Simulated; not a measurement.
# Carriers in CaO (Fm-3m)

```yaml
crystal:
  lattice:
    - [0.00000, 2.35395, 2.35395]
    - [2.35395, 0.00000, 2.35395]
    - [2.35395, 2.35395, 0.00000]
  atoms:
    - { symbol: Ca, position: [0.00000, 0.00000, 0.00000] }
    - { symbol: O, position: [0.50000, 0.50000, 0.50000] }
```

The conventional cell has a = 4.708 Å, b = 4.708 Å, c = 4.708 Å, α = 90.00°, β = 90.00°, γ = 90.00°. Around Ca (atom 1) lie 6 O at 2.35 Å. O (atom 2) is surrounded by 6 Ca at 2.35 Å.

Unless marked otherwise, the numbers come from LDA, all-electron LAPW, scalar-relativistic. k mesh 8×8×8, fixed occupations, basis error target 1 meV/atom. The cell was relaxed by PAW under this functional, which moved its volume by -6 % from the database entry's.

Extrema are searched on a 14×14×14 mesh and refined by Newton steps; masses come from band slopes 0.005 Å⁻¹ away, 1/m* = (1/ħ²) d²E/dk², negative for holes (the finite step makes the lightest masses up to about 3 % heavy). k is in units of the reciprocal vectors.

Where are the band edges, and is the gap direct?

The valence maximum lies at Gamma (0.000, 0.000, 0.000) and the conduction minimum at X (0.000, -0.500, -0.500), so the Kohn-Sham gap of 3.445 eV is indirect; the least direct gap on the mesh is 3.803 eV. A further valence extremum at X (0.000, -0.500, -0.500) lies 0.358 eV from the edge (3 equivalent points).

What are the electron masses at the edge?

The principal masses are 0.405, 0.405, 1.38 mₑ. One valley has a density-of-states mass (m₁m₂m₃)^(1/3) = 0.609; 3 valleys give N^(2/3) times that, 1.27; the direction-averaged conductivity mass 3/Σ(1/mᵢ) is 0.529 mₑ.

Several bands lie at or near the hole edge, or its surface isn't an ellipsoid. What are the masses by direction?

```csv
direction,branch from the edge,its level at the point (eV from the edge),m*/mₑ
100,1,0.000,-2.72
100,2,0.000,-2.72
100,3,0.000,-0.332
110,1,0.000,-2.72
110,2,0.000,-0.944
110,3,0.000,-0.43
111,1,0.000,-1.21
111,2,0.000,-1.21
111,3,0.000,-0.478
11-2,1,0.000,-1.67
11-2,2,0.000,-1.31
11-2,3,0.000,-0.418
```

Along the Cartesian direction 011 the conduction slope is 0.09415 eV·Å one step out. What is it four steps out, and what does that say?

0.3761 eV·Å, 3.995 times the first; a parabola would give 4, so the band is nearly parabolic here.

What electronic dielectric constant and refractive index follow from the same bands (independent particles)?

ε∞ = (4.05, 4.05, 4.05), so n ≈ √ε∞ = 2.01 (mean over directions) well under the gap and the normal reflectivity is ((n − 1)/(n + 1))² = 0.113. Local fields, left out here, lower ε∞ by several per cent.

What gap does PAW give in the same cell?

3.451 eV, 6 meV from the LAPW value.

Cells strained by ±0.5 % (all lengths, zz alone, equal engineering shears γ in yz, zx, xy; ions relaxed) give deformation potentials. How do the edge levels move, in eV per unit strain against the centre of the top valence set?

```
point                  k        side  bands  level (eV)  d/dlnV  d/dε_zz    d/dγ  split/ε_zz  split/γ
Gamma     0.00 0.00 0.00     valence      3       0.000    0.00     0.00   0.00*        3.17     5.06
Gamma     0.00 0.00 0.00  conduction      1       5.089   -8.73    -8.72  -0.02*           –        –
    X   0.00 -0.50 -0.50     valence      2      -0.358   -0.36    -1.32   0.00*        3.09     4.61
    X   0.00 -0.50 -0.50  conduction      1       3.445    0.76    -0.35   0.00*           –        –
    X   -0.50 -0.50 0.00     valence      2      -0.358   -0.36     1.56   0.00*        0.00     4.61
    X   -0.50 -0.50 0.00  conduction      1       3.445    0.76     2.98   0.00*           –        –
    L    -0.50 0.00 0.00     valence      2      -1.349    2.20     2.20   -1.84        0.09     7.91
    L    -0.50 0.00 0.00  conduction      1       7.258   -4.68    -4.68    1.19           –        –
    L  -0.50 -0.50 -0.50     valence      2      -1.349    2.20     2.20    5.51        0.09     0.00
    L  -0.50 -0.50 -0.50  conduction      1       7.258   -4.68    -4.68   -3.63           –        –
```

For the triplet at Γ the single level moves against the pair by 3bε_zz and by 3√3 d (γ/2), so b = -1.06 eV and d = -1.95 eV.

Sets with another level within 0.15 eV are left out, since it mixes in under strain; the reference set stays in any case. Entries marked * vanish by symmetry to first order; what they show is the residue of the finite step. These cells use a basis error target of 0.5 meV/atom.

Keep in mind: semilocal gaps are low, and what follows the gap (onsets, screening, light masses) shifts with it; without spin-orbit coupling, bands that meet at the valence top are not the light and heavy holes of experiment; the frozen-core PAW files of the compared runs were fitted under PBE, their cores solved anew for this functional.

Cost: 12 timed runs behind this (inputs of 2 atoms) took 1.3 to 33 s of wall time each (median 8.4 s), on one thread of Arm Neoverse V1. Among them: LDA band structure, 33 s. Launch command: `dft run input.yaml --threads 1 --pin off --max-ram 3072MiB --backend cpu --events-out ev --progress --plain --runs-dir out`. The hosts were shared, so the times are rough. The program was a development build.
